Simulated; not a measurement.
# ZrN: a trigonal deformation path

This session takes ZrN and sets out to follow a trigonal deformation at fixed volume.

Method: DFT PBE, scalar-relativistic, plane waves, PAW.

## (1) The system as given

Symmetry: Fm-3m, No. 225, cubic system. The conventional cell has a = 4.568 Å, b = 4.568 Å, c = 4.568 Å, α = 90.00°, β = 90.00°, γ = 90.00°. Zr (site symmetry m-3m) is surrounded by 6 N at 2.28 Å. N (site symmetry m-3m) is surrounded by 6 Zr at 2.28 Å.

Structure file:

```xyz
2
Lattice="0.0000 2.2842 2.2842 2.2842 0.0000 2.2842 2.2842 2.2842 0.0000" Properties=species:S:1:pos:R:3 pbc="T T T"
Zr    0.0000    0.0000    0.0000
N     2.2842    2.2842    2.2842
```

The cell is taken as given, not relaxed at this level.

## (2) Zero of the scan

Contents of input.yaml:

```yaml
crystal:
  lattice:
    - [0.0, 2.28423, 2.28423]
    - [2.28423, 0.0, 2.28423]
    - [2.28423, 2.28423, 0.0]
  atoms:
    - { symbol: Zr, position: [0.0, 0.0, 0.0] }
    - { symbol: "N", position: [0.5, 0.5, 0.5] }
basis:
  ecutwfc: 420
kpoints:
  mp_grid: { grid: [20, 20, 20] }
hamiltonian:
  xc: pbe
scf:
  occupations: { method: gaussian, width: 0.15 }
output:
  forces: true
  stress: true
  eigenvalues: true
```

## (3) Setting up a trigonal deformation path

At fixed volume and fractional coordinates, lengths along (0.577, 0.577, 0.577) are scaled against those across it; ρ is that ratio over its starting value.

## (4) At ρ = 0.500

input.yaml: that of step 2 with these lines changed.

```diff
@@ -2,5 +2,5 @@
   lattice:
-    - [0.0, 2.28423, 2.28423]
-    - [2.28423, 0.0, 2.28423]
-    - [2.28423, 2.28423, 0.0]
+    - [-0.9593164866, 1.9186329732, 1.9186329732]
+    - [1.9186329732, -0.9593164866, 1.9186329732]
+    - [1.9186329732, 1.9186329732, -0.9593164866]
   atoms:
```

## (5) ρ = 2.000

input.yaml: that of step 4 with these lines changed.

```diff
@@ -2,5 +2,5 @@
   lattice:
-    - [-0.9593164866, 1.9186329732, 1.9186329732]
-    - [1.9186329732, -0.9593164866, 1.9186329732]
-    - [1.9186329732, 1.9186329732, -0.9593164866]
+    - [1.208663035, 3.0216575874, 3.0216575874]
+    - [3.0216575874, 1.208663035, 3.0216575874]
+    - [3.0216575874, 3.0216575874, 1.208663035]
   atoms:
```

## (6) Point ρ = 0.710

input.yaml: that of step 5 with these lines changed.

```diff
@@ -2,5 +2,5 @@
   lattice:
-    - [1.208663035, 3.0216575874, 3.0216575874]
-    - [3.0216575874, 1.208663035, 3.0216575874]
-    - [3.0216575874, 3.0216575874, 1.208663035]
+    - [-0.4950249862, 2.0654490803, 2.0654490803]
+    - [2.0654490803, -0.4950249862, 2.0654490803]
+    - [2.0654490803, 2.0654490803, -0.4950249862]
   atoms:
```

(Steps that only read results are left out.)

Q: Predict the outcome of this session. Wanted: highest point.

**Answer**, as computed:

```
     quantity                         value
highest point  3188.7 meV/atom at ρ = 2.000
```

No sampled point lies below the undisturbed cell. No sampled point inside the path is a dip, apart from those named. At ρ = 0.500 the cell takes another symmetry, Pm-3m, 909.4 meV/atom from the start at this fixed volume. The final runs have no spin polarisation, so no magnetic state was tried and one may lie lower.

Cost: 4 of the runs behind this (PBE single point; inputs of 2 atoms) took 4.8 to 15 s of wall time each, on one thread (processor not recorded). The program was a development build.
